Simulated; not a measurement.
## LuCuTe₂ from a semilocal functional to hybrids

```cif
data_structure
_symmetry_space_group_name_H-M 'P-3m1'
_symmetry_Int_Tables_number 164
_cell_length_a 4.2178
_cell_length_b 4.2178
_cell_length_c 6.6380
_cell_angle_alpha 90.000
_cell_angle_beta 90.000
_cell_angle_gamma 120.000
_cell_volume 102.27
loop_
_atom_site_label
_atom_site_type_symbol
_atom_site_symmetry_multiplicity
_atom_site_Wyckoff_symbol
_atom_site_fract_x
_atom_site_fract_y
_atom_site_fract_z
_atom_site_occupancy
Cu1 Cu 1 b 0.00000 0.00000 0.50000 1
Lu1 Lu 1 a 0.00000 0.00000 0.00000 1
Te1 Te 2 d 0.33333 0.66667 0.27260 1
```

All runs: unnamed code, plane waves and PAW, scalar-relativistic (no spin–orbit coupling), 4×4×2 k-mesh, Gaussian smearing of 0.05 eV, no spin polarisation. Semilocal reference PBE: gap 0.31 eV, pressure 0.1 GPa. The hybrids carry no U.

(1) Order these functionals by the gap that they give, smallest first.
A. PBE0
B. PBE0-type hybrid with an exact-exchange fraction of 0.1
C. PBE0-type hybrid with an exact-exchange fraction of 0.15
D. LC-wPBE
E. PBE0-type hybrid with an exact-exchange fraction taken as 1/ε∞
F. HSE06-type hybrid with an exact-exchange fraction of 0.2
G. HSE06

(2) What are the full results?

Answers

(1) E (0.62 eV), B (0.87 eV), F (0.95 eV), G (1.11 eV), C (1.16 eV), A (1.75 eV), D (5.17 eV).

(2) 
```json
{"functional": "PBE0-type hybrid with an exact-exchange fraction taken as 1/ε∞", "gap": "0.62 eV", "pressure (GPa)": "0.2", "cutoff (eV)": "420", "core-seconds": "570"}
{"functional": "PBE0-type hybrid with an exact-exchange fraction of 0.1", "gap": "0.87 eV", "pressure (GPa)": "0.2", "cutoff (eV)": "420", "core-seconds": "65"}
{"functional": "HSE06-type hybrid with an exact-exchange fraction of 0.2", "gap": "0.95 eV", "pressure (GPa)": "0.2", "cutoff (eV)": "420", "core-seconds": "71"}
{"functional": "HSE06", "gap": "1.11 eV", "pressure (GPa)": "0.3", "cutoff (eV)": "420", "core-seconds": "78"}
{"functional": "PBE0-type hybrid with an exact-exchange fraction of 0.15", "gap": "1.16 eV", "pressure (GPa)": "0.2", "cutoff (eV)": "420", "core-seconds": "70"}
{"functional": "PBE0", "gap": "1.75 eV", "pressure (GPa)": "0.3", "cutoff (eV)": "420", "core-seconds": "74"}
{"functional": "LC-wPBE", "gap": "5.17 eV", "pressure (GPa)": "-1.1", "cutoff (eV)": "420", "core-seconds": "100"}
```

In the PBE0 form the gap grows almost linearly with the exact-exchange fraction, by 0.58 eV for each tenth. HSE06 has the same quarter of exact exchange as PBE0 but screens its long-range part, and its gap is 0.64 eV narrower. The dielectric-dependent PBE0 form takes the fraction 0.056 = 1/ε∞, that is ε∞ = 17.8. On shared hosts the hybrid runs at the reference's cutoff took roughly 12 to 110 times the core time of the semilocal one on the same mesh, with some more bands.

Caveats: core times come from shared hosts and scatter; functionals with much or all of the long-range exchange (Hartree–Fock, LC-wPBE, CAM-B3LYP) overshoot the gaps of most solids, bar the widest; gaps are read on a coarse mesh; spin–orbit coupling, left out, matters for gaps this small, and the order of the bands may change along the rows; stress loosely converged; the structure was taken from the Materials Project database, whose cells are computed, and wasn't matched to a measured crystal.

Hardware used for the timed runs behind this: 4 threads of Intel Xeon Platinum 8488C (Sapphire Rapids). The machines were shared, and the program was a development build.
